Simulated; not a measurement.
# Size and volume across substitutions in Al

Method: DFT PBE+D3(BJ), scalar-relativistic, plane waves, PAW. Settings: 420 eV cutoff, 18×18×6 k-mesh, Gaussian smearing of 0.10 eV, no spin polarisation.

The relaxed crystal:

```cif
data_structure
_symmetry_space_group_name_H-M 'P6_3/mmc'
_symmetry_Int_Tables_number 194
_cell_length_a 2.8148
_cell_length_b 2.8148
_cell_length_c 9.2418
_cell_angle_alpha 90.000
_cell_angle_beta 90.000
_cell_angle_gamma 120.000
_cell_volume 63.41
loop_
_atom_site_label
_atom_site_type_symbol
_atom_site_symmetry_multiplicity
_atom_site_Wyckoff_symbol
_atom_site_fract_x
_atom_site_fract_y
_atom_site_fract_z
_atom_site_occupancy
Al1 Al 2 a 0.00000 0.00000 0.00000 1
Al2 Al 2 c 0.33333 0.66667 0.25000 1
```

The Al site (4 of 4 atoms in the primitive cell) was filled with other elements, and cell and atoms were relaxed; all kept the space group, which the relaxation cannot lower (axis ratios that it leaves free still change). L is the cube root of the primitive cell's volume, r the tabulated covalent radius (Cordero; sp³ for C, low spin for Mn, Fe and Co). The settings named are the parent's; mesh and smearing follow each cell.

| element | r (Å) | V (Å³/atom) | L (Å) | gap (eV) | ΔH_f (eV/atom) |
| --- | --- | --- | --- | --- | --- |
| B | 0.84 | 8.60 | 3.252 | metal | 0.758 |
| Al | 1.21 | 15.85 | 3.988 | metal | 0.011 |
| Ga | 1.22 | 17.98 | 4.159 | metal | 0.007 |
| Y | 1.90 | 31.08 | 4.991 | metal | 0.005 |

Energies of formation count from the elements' standard states in the same functional (gases as molecules, bromine and mercury as crystals, carbon as graphite, phosphorus as black phosphorus), at zero temperature and without zero-point motion.

Q: Estimate the volume per atom with Sc (r = 1.70 Å) from a straight line of L against r. How good is the estimate?

A: Least squares gives L = 2.046 + 1.587 r (Å), with an rms miss of 0.115 Å, so L = 4.744 Å and V = L³/4 = 26.70 Å³/atom. The calculation gives 23.40 Å³/atom: the estimate is off by +14.1 % (0.204 Å in L), more than the line's rms miss. One radius scale is a crude guide here: covalent radii are averages over molecular and coordination compounds and ignore charge transfer, moments and the kind of bonding, which can differ among these elements. Sc shares its group with Y, so it has as many valence electrons, though the shells beneath differ.

Q: And its gap and formation energy?

A: Sc is a metal, with ΔH_f = 0.022 eV/atom, within the range of this series. A positive value puts it above the separated elements.

Cost: 5 of the runs behind this (PBE+D3(BJ) cell relaxation; inputs of 4 atoms) took 5 to 39 s of wall time each (median 11 s), on one thread of AMD EPYC 9R45 (Zen 5) or Arm Neoverse V2. Launch command: `dft run input.yaml --threads 1 --pin off --max-ram 2560MiB --backend cpu --events-out ev --progress --plain --runs-dir out`. The hosts were shared with other jobs. The program was a development build.
